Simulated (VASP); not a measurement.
CaC2:

```
Ca C
1.0
    -1.93430    1.93430    3.20211
     1.93430   -1.93430    3.20211
     1.93430    1.93430   -3.20211
Ca C
1 2
Direct
  0.00000 0.00000 0.00000
  0.40211 0.40211 0.00000
  0.59789 0.59789 0.00000
```

The cell comes from a database or a generator and needn't be the stable form of this composition.

| Property | Result |
| --- | --- |
| Program | VASP 6.6.1 |
| Task | single point |
| Functional | PBEsol |
| Potentials or basis | VASP PAW PBE potentials, release 64 (Ca_sv, C) |
| Cutoff | 520 eV |
| k mesh | 10 × 10 × 10 |
| Occupations | fermi-dirac, width 0.05 eV |
| Spin | no spin polarisation |

On this cell: pressure -1.0 GPa; largest force 0.727 eV/Å; band gap on the k mesh 1.21 eV, indirect (least direct gap 2.27 eV).

The same run follows on a disturbed copy (atoms moved at random, drawn with an rms of 0.05 Å):

```
CELL_PARAMETERS angstrom
-1.93430 1.93430 3.20211
1.93430 -1.93430 3.20211
1.93430 1.93430 -3.20211
ATOMIC_POSITIONS crystal
Ca 0.00834 0.01677 0.01044
C 0.40709 0.40719 0.99759
C 0.60455 0.60581 0.00134
```

What changes?

The energy moves by +0.1 meV/atom; pressure -1.2 GPa; largest force 0.543 eV/Å; band gap on the k mesh 1.20 eV, indirect (least direct gap 2.26 eV).

Forces in eV/Å, atoms in the order of the input:
```
Ca  -0.095 -0.016 -0.027
C    0.062  0.016 -0.515
C    0.033  0.001  0.542
```

Stress tensor (GPa, compression positive):
```
-1.59  0.02  0.09
 0.02 -1.58  0.05
 0.09  0.05 -0.47
```

Caveats: the standard files for N, O and F lose accuracy on very short bonds; the PAW data sets were made with another functional, which shifts forces and pressure a little.

A k mesh can miss the band edges.

Cost: of two timed runs behind this (PBEsol single point; inputs of 3 atoms), the shorter took 44 s of wall time and the longer 3.5 min, on one MPI rank of AMD EPYC 9R45 (Zen 5). Launch command: `mpirun -np 1 vasp_std > vasp.out`. The hosts were shared, so the times are rough.
